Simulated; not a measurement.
# Charge transition levels of the Al on the Si site in SiO2, term by term

Theory: DFT PBE, scalar-relativistic, plane waves, PAW. (420 eV cutoff, 2×2×2 k-mesh, shifted by half a step, Gaussian smearing of 0.01 eV, collinear spin in charge 0 alone)

Host crystal, relaxed:

```xyz
9
Lattice="5.0184 0.0000 0.0000 -2.5092 4.3461 0.0000 0.0000 0.0000 5.5095" Properties=species:S:1:pos:R:3 pbc="T T T"
Si   -1.1954    2.0706    1.8365
Si    1.3138    2.2755    0.0000
Si    2.3909    0.0000    3.6730
O    -1.0720    3.2333    2.9695
O     0.8269    3.6578    4.8060
O     0.2451    1.8010    1.1330
O     1.4372    1.1128    4.3765
O     2.7543    2.5450    0.7035
O     3.3362    0.6883    2.5400
```

The Al on the Si site was set at (0.000, 0.476, 0.333) of the host cell, in a supercell of 36 sites (481 Å³), relaxed at fixed cell in each charge q. The host's Kohn–Sham gap is 5.68 eV and its static dielectric constant 4.6 (mean). For each charge: the supercell's free energy over the neutral one with q electrons exchanged at the valence band top, F(q) − F(0) + qE_v; the image-charge term; and the term that aligns the potential far from the defect with the host's.

```tsv
q	F(q) − F(0) + qE_v (eV)	image charge (eV)	alignment (eV)
+1	0.150	0.557	-0.414
0	0.000	0.000	0.000
-1	0.258	0.557	0.042
```

Task: Add the terms and find the levels between neighbouring charges, ε(q/q′) = [A(q′) − A(q)]/(q − q′), with and without the two corrections.

Result: A(q): 0.294 eV for +1, 0.000 eV for 0, 0.857 eV for -1.
| level | corrected (eV over E_v) | uncorrected (eV) |
| --- | --- | --- |
| (+1/0) | -0.29 | -0.15 |
| (0/-1) | 0.86 | 0.26 |

As a check, a point charge in a simple cubic cell of this volume has q²αe²/(2εL) = 0.562 q² eV (e² = 14.40 eV Å, α = 2.837, L = 7.83 Å); the shape of the real cell and the anisotropy of ε can change it somewhat. The term grows as q², so it pushes donor levels down and acceptor levels up.

Task: Which of these charges is lowest with the Fermi level at the valence band top, at mid-gap and at the conduction band bottom?

Result: The line A(q) + qE_F that lies lowest gives the charge: 0 at E_F = 0.00 eV, -1 at E_F = 2.84 eV, -1 at E_F = 5.68 eV. (+1/0) falls outside this Kohn–Sham gap, so the change of charge isn't reached within it; the real gap is usually wider and may hold a localised level, while a level that comes from a carrier in the host's bands only marks the band edge and moves with it. In charge +1 the extra carrier may sit in the host's bands, sampled away from their edge; a term of -0.29 eV would put the level beside it at that edge (it also undoes corrections that don't apply to a spread carrier) and isn't included above. Charges beyond those computed could lie lower near the band edges.

Task: The neutral defect forms at 2.43 eV with atoms taken from and returned to the elements. What are the formation energies at those three Fermi levels, and what share of sites would hold the defect at 1200 K with E_F at mid-gap, if the host still stood at that temperature?

Result: E_f = E_f(0) + A(q) + qE_F = 2.43, 0.45, -2.39 eV. In the dilute limit the share is exp(−E_f/k_BT) = exp(−0.449/0.1034) = 0.013, leaving out degeneracy and vibrational entropy. A negative value marks a Fermi level that can't be reached at these chemical potentials: the defect would form first and pull it back. Both elements stand at their elemental potentials, a limit that the host or competing compounds often put out of reach. The small cell and the narrow Kohn–Sham gap leave errors of tenths of an eV or more, which change the share by orders of magnitude.

Cost: 7 of the runs behind this needed 1.4 s to 5.6 min of wall time each (median 39 s), on 1 to 4 threads of Arm Neoverse V1 or Intel Xeon 6975P-C (Granite Rapids), where recorded. Of these: PBE single point, 4 s on 4 threads; PBE relaxation (3 runs), 58 s to 5.6 min each on 4 threads. Launch command of the longest: `dft run input.yaml --threads 4 --pin off --max-ram 10240MiB --backend cpu --events-out ev --progress --plain --runs-dir out`. Each time covers all that its run computed. Some machines were shared, and the program was a development build.
